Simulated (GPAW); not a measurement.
Input of a GPAW 26.7.0 run:

run.py

```python
from ase import Atoms
from ase.filters import FrechetCellFilter
from ase.io import write
from ase.optimize import BFGS
from ase.units import GPa
from gpaw import GPAW, PW, setup_paths

setup_paths.insert(0, '.')

atoms = Atoms(['P', 'B'],
              cell=[[0.0, 2.269, 2.269],
                    [2.269, 0.0, 2.269],
                    [2.269, 2.269, 0.0]],
              scaled_positions=[[0.75, 0.75, 0.75],
                                [0.0, 0.0, 0.0]],
              pbc=True)

calc = GPAW(mode=PW(800),
            xc='PBEsol',
            kpts={'size': (10, 10, 10), 'gamma': True},
            occupations={'name': 'fermi-dirac', 'width': 0.05},
            nbands=11,
            convergence={'density': 1e-05, 'forces': 0.0001},
            maxiter=150,
            txt='gpaw.txt')
atoms.calc = calc
opt = BFGS(FrechetCellFilter(atoms, scalar_pressure=20 * GPa), trajectory='relax.traj', logfile='-')
done = opt.run(fmax=0.02, steps=60)
calc.write('gs.gpw')
write('result.traj', atoms)
print('Converged:', done)
print('Cell:', atoms.cell.cellpar().round(4))
print('Volume:', round(atoms.get_volume(), 4))
print(atoms.get_scaled_positions().round(5))
```

Potentials or basis: PAW data sets generated in the run's folder for this functional, pw.

Command:

```console
$ gpaw-setup -f PBEsol B P
$ OMP_NUM_THREADS=1 python run.py
```

(1) Predict the band gap on the k mesh.

(2) What does it give for the space group after relaxing (to 0.05 Å)?

(3) Predict the relaxed volume.

(4) Predict the relaxed cell.

## Answers

(1) 0.99 eV, indirect (least direct gap 3.55 eV).

(2) F-43m (No. 216).

(3) 10.49 Å³/atom.

(4) a = 3.095 Å, b = 3.095 Å, c = 3.095 Å, α = 60.00°, β = 60.00°, γ = 60.00°.

Caveat: the real-space grid changes only in steps as the cell moves.

Time and hardware: the PBEsol cell relaxation behind this (2 atoms in its input) needed 40 s of wall time on one thread of Arm Neoverse V2. The host was shared with other jobs, which can slow a run.
